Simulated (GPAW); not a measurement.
Runs of GPAW 26.7.0 on TiRh3. Symmetry: Pm-3m, No. 221, cubic system. Conventional cell: a = 3.822 Å, b = 3.822 Å, c = 3.822 Å, α = 90.00°, β = 90.00°, γ = 90.00°. Rh (site symmetry 4/mmm) has 8 Rh at 2.70 Å and 4 Ti at 2.70 Å as nearest neighbours. Ti (site symmetry m-3m) is surrounded by 12 Rh at 2.70 Å. 

```csv
task,level,potentials or basis,cell,optimizer,fmax,max steps,convergence,band path,gap on the mesh (eV),pressure (GPa),V0 of scaled cells (Å³/atom),B0 (GPa)
equation of state,LDA,"the program's PAW data sets (release 1.2.1) made for this functional, pw",as given,-,-,-,-,-,-,-,13.48,275
single point,PBEsol,"PAW data sets generated in the run's folder for this functional, pw",as given,-,-,-,-,-,none,(b),-,-
equation of state,PBEsol,"PAW data sets generated in the run's folder for this functional, pw",as given,-,-,-,-,-,-,-,(a),255
relaxation of cell and atoms,PBEsol,"PAW data sets generated in the run's folder for this functional, pw",relaxed,BFGS,0.02 eV/Å,60,density=1e-05 forces=0.0001,-,none,0.0,-,-
band structure,LDA,"the program's PAW data sets (release 1.2.1) made for this functional, pw",as given,-,-,-,-,"GXMGRX,MR",-,-9.1,-,-
```

Alike in all rows: no spin polarisation; k mesh 7 × 7 × 7; cutoff (eV) 600; smearing fermi-dirac 0.05 eV.

Question: Fill in the values left out.

Answer: (a) 13.82; (b) -2.8.

Caveats: the real-space grid changes only in steps as the cell moves (some runs).

A k mesh can miss the band edges, and the runs leave out spin-orbit coupling on Rh.

A gap of «none» marks a metal or a gap under the smearing width.

Not every run made on this cell is shown here.

Wall times with 4 atoms in the input: PBEsol single point, 46 s; PBEsol cell relaxation, 1.8 min; LDA band structure, 3.4 min; PBEsol equation of state, 4.9 min; LDA equation of state, 5.7 min. They ran on one thread of various Arm Neoverse and Intel Xeon processors. Each time covers all that its run computed. The hosts were shared, so the times are rough.
